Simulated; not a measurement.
**What moves the field gradients of Al₁₂W?**

Cell of run 1: a computed structure from the Materials Project (it need not be an observed phase), taken as it stands.

Space group Im-3 (No. 204); a = 7.5309 Å.

```
site  Wyckoff  site symmetry       x       y       z
  Al      24g            m..  0.1869  0.3076  0.0000
   W       2a           m-3.  0.0000  0.0000  0.0000
```

One atom of each set is listed; the run and its k-mesh use a cell of 13 atoms with edges of 6.52, 6.52, 6.52 Å.

All runs are DFT with the program (plane waves and PAW, scalar-relativistic unless spin–orbit coupling is named, Γ-centred meshes, Fermi–Dirac smearing where given) in this cell.

Run 1: PBE, gradients read without the response of the cores, atoms as given; 420 eV, 6×6×6 k-points, smearing 0.05 eV.
Run 2: r2SCAN, gradients read without the response of the cores, atoms as given; 500 eV, 6×6×6 k-points, smearing 0.05 eV.
Run 3: PBE with spin–orbit coupling, gradients read without the response of the cores, atoms as given; 420 eV, 6×6×6 k-points, smearing 0.05 eV.

```csv
run,Al V_zz (η)
1,-2.01 (0.52)
2,-1.97 (0.49)
3,?
```

V_zz in 10²¹ V/m²; 1 of the 2 sets of like atoms are followed.

**Question.** Estimate the row of run 3.

**Answer.** Al: -1.99 (0.53). It lies nearest to run 1, from whose tensors on these sites it differs by 0.02 at most (largest principal value of the difference). Taken one at a time, the functional (r2SCAN with its higher cutoff) moves the tensors on these sites by up to 0.07 (largest principal value of the change, on Al), spin–orbit coupling by 0.02.

In runs 1, 2, 3 there is no gap above 0.1 eV, so the gradients can move by 10 % or more with the k-mesh.

Time and hardware: 3 timed runs behind this (inputs of 13 atoms) took 3.5 to 23 s of wall time each, on one thread of AMD EPYC 9R45 (Zen 5). Launch command: `dft run input.yaml --threads 1 --pin off --max-ram 3072MiB --backend cpu --events-out ev --progress --plain --runs-dir out`. The hosts were shared with other jobs. The program was a development build.
